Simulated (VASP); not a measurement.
# MoSe2 in VASP: notebook, part 2 of 2

VASP 6.6.1. Earlier steps stand in the parts before.

## 3. Electric field gradients, PBEsol

INCAR reads:

```
PREC = Accurate
ENCUT = 520
EDIFF = 1E-8
ISMEAR = 0
SIGMA = 0.02
LREAL = F
LASPH = T
NELM = 80
ALGO = Fast
ISIF = 2
LWAVE = F
LCHARG = F
GGA = PS
LEFG = T
```

KPOINTS reads:

```
regular mesh
0
Gamma
  9 9 2
```

POSCAR reads:

```
MoSe2
1.0
    3.3210629485      0.0000000000      0.0000000000
   -1.6605314743      2.8761248810      0.0000000000
    0.0000000000      0.0000000000     22.8938069200
Mo Se
2 4
Direct
    0.3333333333      0.6666666667      0.8519634500
    0.6666666667      0.3333333333      0.1480365500
    0.6666666667      0.3333333333      0.7797620600
    0.3333333333      0.6666666667      0.0757608300
    0.6666666667      0.3333333333      0.9242391700
    0.3333333333      0.6666666667      0.2202379400
```

Potentials or basis: VASP PAW PBE potentials, release 64 (Mo_sv, Se).

The run is started by

```
$ cat potpaw_PBE.64/Mo_sv/POTCAR potpaw_PBE.64/Se/POTCAR > POTCAR
$ mpirun -np 1 vasp_std > vasp.out
```

OUTCAR:

```text
PREC = Accurate
   ENCUT = 520
   EDIFF = 1E-8
   ISMEAR = 0
   LREAL = F
   LASPH = T
   NELM = 80
   ISIF = 2
   GGA = PS

 ion  position               nearest neighbor table
   1  0.333  0.667  0.852-   3 2.53   3 2.53   3 2.53   5 2.53   5 2.53   5 2.53
   2  0.667  0.333  0.148-   6 2.53   6 2.53   6 2.53   4 2.53   4 2.53   4 2.53
   3  0.667  0.333  0.780-   1 2.53   1 2.53   1 2.53
   4  0.333  0.667  0.076-   2 2.53   2 2.53   2 2.53
   5  0.667  0.333  0.924-   1 2.53   1 2.53   1 2.53
   6  0.333  0.667  0.220-   2 2.53   2 2.53   2 2.53

  LATTYP: Found a hexagonal cell.
 ALAT       =     3.3210629485
 C/A-ratio  =     6.8935179113

  Lattice vectors:

 A1 = (   3.3210629485,   0.0000000000,   0.0000000000)
 A2 = (  -1.6605314743,   2.8761248810,   0.0000000000)
 A3 = (   0.0000000000,   0.0000000000,  22.8938069200)

Analysis of symmetry for initial positions (statically):
=====================================================================
 Subroutine PRICEL returns:
 Original cell was already a primitive cell.

 Routine SETGRP: Setting up the symmetry group for a
 hexagonal supercell.

 Subroutine GETGRP returns: Found 12 space group operations
 (whereof 12 operations were pure point group operations)
 out of a pool of 24 trial point group operations.

The static configuration has the point symmetry D_3d.

Analysis of symmetry for dynamics (positions and initial velocities):
=====================================================================
 Subroutine PRICEL returns:
 Original cell was already a primitive cell.

 Routine SETGRP: Setting up the symmetry group for a
 hexagonal supercell.

 Subroutine GETGRP returns: Found 12 space group operations
 (whereof 12 operations were pure point group operations)
 out of a pool of 24 trial point group operations.

The dynamic configuration has the point symmetry D_3d.

 Subroutine INISYM returns: Found 12 space group operations
 (whereof 12 operations are pure point group operations),
 and found     1 'primitive' translations

----------------------------------------------------------------------------------------

                                     Primitive cell

  volume of cell :     218.6769

  direct lattice vectors                    reciprocal lattice vectors
     3.321062948  0.000000000  0.000000000     0.301108415  0.173845024  0.000000000
    -1.660531474  2.876124881  0.000000000     0.000000000  0.347690049  0.000000000
     0.000000000  0.000000000 22.893806920     0.000000000  0.000000000  0.043679935

  length of vectors
     3.321062948  3.321062949 22.893806920     0.347690049  0.347690049  0.043679935

  position of ions in fractional coordinates (direct lattice)
     0.333333333  0.666666667  0.851963450
     0.666666667  0.333333333  0.148036550
[... 105 lines left out ...]
  volume/ion in A,a.u.               =      36.45       245.95
  Fermi-wavevector in a.u.,A,eV,Ry     =   1.014242  1.916640 13.996138  1.028687
  Thomas-Fermi vector in A             =   2.147458
   LORBIT       =      0    0 simple, 1 ext, 2 COOP (PROOUT), +10 PAW based schemes
   GGA     = PS    functional components
   LHFCALC =     F    Hartree Fock is set to
   AEXX    =    0.0000 exact exchange contribution
   IVDW    =     0    specifies the selected vdW correction
   LEPSILON=     F    determine dielectric tensor
   LRPA    =     F    only Hartree local field effects (RPA)
 non-spin polarized calculation
 RMM-DIIS sequential band-by-band and
 Gauss-broadening in eV      SIGMA  =   0.02
  energy-cutoff  :      520.00
  volume of cell :      218.68
 maximum number of plane-waves:      5910
 NGX is ok and might be reduce to    28
   NGX = 13   NGY = 13   NGZ = 85

 number of electron      51.9999999 magnetization

 Free energy of the ion-electron system (eV)
  ---------------------------------------------------
  ext. energy  EPLUGINS =         0.00000000
  ---------------------------------------------------
  free energy    TOTEN  =       -43.17881533 eV

  energy without entropy =      -43.17881533  energy(sigma->0) =      -43.17881533

 E-fermi :   1.1926     XC(G=0):  -6.5260

 val. band max:        1.0136921873   @ k =   0.0000   0.0000   0.0000
 cond. band min:       2.2860865319   @ k =   0.3333   0.3333   0.0000
 fundamental gap:      1.2723943445
 Fermi energy:         1.1926311942

 k-point     1 :       0.0000    0.0000    0.0000
  band No.  band energies     occupation
      1     -59.8615      2.00000
      2     -59.8615      2.00000
      3     -34.0396      2.00000
      4     -34.0396      2.00000
      5     -33.8768      2.00000
      6     -33.8768      2.00000
[... 805 lines left out ...]
     30       3.6725      0.00000
     31       3.9431      0.00000

------------------------ aborting loop because EDIFF is reached ----------------------------------------

  FORCE on cell =-STRESS in cart. coord.  units (eV):
  Direction    XX          YY          ZZ          XY          YZ          ZX
  --------------------------------------------------------------------------------------
  -------------------------------------------------------------------------------------
  Total       -2.7678816     -2.7678816     -0.8716979      0.0000000      0.0000000      0.0000000
  in kB      -20.2794062    -20.2794062     -6.3866590      0.0000000      0.0000000      0.0000000
  external PRESSURE =     -15.6484905 kB  Pullay stress =       0.0000000 kB

 VOLUME and BASIS-vectors are now :
 -----------------------------------------------------------------------------
  energy-cutoff  :      520.00
  volume of cell :      218.68
      direct lattice vectors                 reciprocal lattice vectors
     3.321062948  0.000000000  0.000000000     0.301108415  0.173845024  0.000000000
    -1.660531474  2.876124881  0.000000000     0.000000000  0.347690049  0.000000000
     0.000000000  0.000000000 22.893806920     0.000000000  0.000000000  0.043679935

 POSITION                                       TOTAL-FORCE (eV/Angst)
 -----------------------------------------------------------------------------------
     -0.00000      1.91742     19.50469         0.000000      0.000000      0.004408
      1.66053      0.95871      3.38912         0.000000     -0.000000     -0.004408
      1.66053      0.95871     17.85172        -0.000000      0.000000      0.107646
     -0.00000      1.91742      1.73445        -0.000000     -0.000000      0.074534
      1.66053      0.95871     21.15935        -0.000000     -0.000000     -0.074534
     -0.00000      1.91742      5.04208        -0.000000      0.000000     -0.107646
 -----------------------------------------------------------------------------------
    total drift:                                0.000000     -0.000000      0.000000

  FREE ENERGIE OF THE ION-ELECTRON SYSTEM (eV)
  ---------------------------------------------------
  free  energy   TOTEN  =       -43.1788153285 eV

  energy  without entropy=      -43.1788153285  energy(sigma->0) =      -43.17881533

 Electric field gradients (V/A^2)
---------------------------------------------------------------------
 ion       V_xx      V_yy      V_zz      V_xy      V_xz      V_yz
---------------------------------------------------------------------
   1      38.291    38.291   -76.582     0.001    -0.000     0.000
   2      38.291    38.291   -76.582     0.001    -0.000     0.000
   3      55.254    55.254  -110.508    -0.000    -0.000     0.000
   4      51.149    51.149  -102.298    -0.000    -0.000     0.000
   5      51.149    51.149  -102.298    -0.000    -0.000     0.000
   6      55.254    55.254  -110.508    -0.000    -0.000     0.000
---------------------------------------------------------------------

 Electric field gradients after diagonalization (V/A^2)
 (convention: |V_zz| > |V_xx| > |V_yy|)
----------------------------------------------------------------------
 ion       V_xx      V_yy      V_zz     asymmetry (V_yy - V_xx)/ V_zz
----------------------------------------------------------------------
   1      38.291    38.290   -76.582       0.000
   2      38.291    38.290   -76.582       0.000
   3      55.254    55.254  -110.508       0.000
   4      51.149    51.149  -102.298       0.000
   5      51.149    51.149  -102.298       0.000
   6      55.254    55.254  -110.508       0.000
----------------------------------------------------------------------

           NMR quadrupolar parameters

 Cq : quadrupolar parameter    Cq=e*Q*V_zz/h
 eta: asymmetry parameters     (V_yy - V_xx)/ V_zz
 Q  : nuclear electric quadrupole moment in mb (millibarn)
----------------------------------------------------------------------
 ion       Cq(MHz)       eta       Q (mb)
----------------------------------------------------------------------
   1      -0.185       0.000       1.000
   2      -0.185       0.000       1.000
   3      -0.267       0.000       1.000
   4      -0.247       0.000       1.000
   5      -0.247       0.000       1.000
   6      -0.267       0.000       1.000
----------------------------------------------------------------------
```

stdout:

```text
POSCAR found type information on POSCAR MoSe
 POSCAR found :  2 types and       6 ions
 scaLAPACK will be used
 -----------------------------------------------------------------------------
|                                                                             |
|                                                                             |
|     You enforced a specific xc type in the INCAR file but a different       |
|     I HOPE YOU KNOW WHAT YOU ARE DOING!                                     |
|                                                                             |
 -----------------------------------------------------------------------------

 LDA part: xc-table for (Slater+PW92), standard interpolation
 POSCAR, INCAR and KPOINTS ok, starting setup
 FFT: planning ... GRIDC
 FFT: planning ... GRID_SOFT
 FFT: planning ... GRID
 WAVECAR not read
 entering main loop
ion   1

ion   2

ion   3

ion   4

ion   5

ion   6
```

Run time: 5.7 min. Hardware: 1 thread of Intel Xeon Platinum 8488C (Sapphire Rapids), shared host; peak memory 0.44 GiB.

Results:

```
Free energy            : -43.1788 eV
Largest force          : 0.108 eV/Å
Band gap on the k mesh : 1.27 eV, indirect (least direct gap 1.40 eV)
```

Forces in eV/Å, atoms in the order of the input:
```
Mo   0.000  0.000  0.004
Mo   0.000  0.000 -0.004
Se   0.000  0.000  0.108
Se   0.000  0.000  0.075
Se   0.000  0.000 -0.075
Se   0.000  0.000 -0.108
```

Electric field gradients, principal values (V/Å²):
```tsv
atom	Vxx	Vyy	Vzz
1 Mo	38.290	38.291	-76.582
2 Mo	38.290	38.291	-76.582
3 Se	55.254	55.254	-110.508
4 Se	51.149	51.149	-102.298
5 Se	51.149	51.149	-102.298
6 Se	55.254	55.254	-110.508
```

Caveat: the PAW data sets were made with another functional, which shifts forces and pressure a little. A hybrid or GW would open this gap; PBEsol tends to underestimate it.
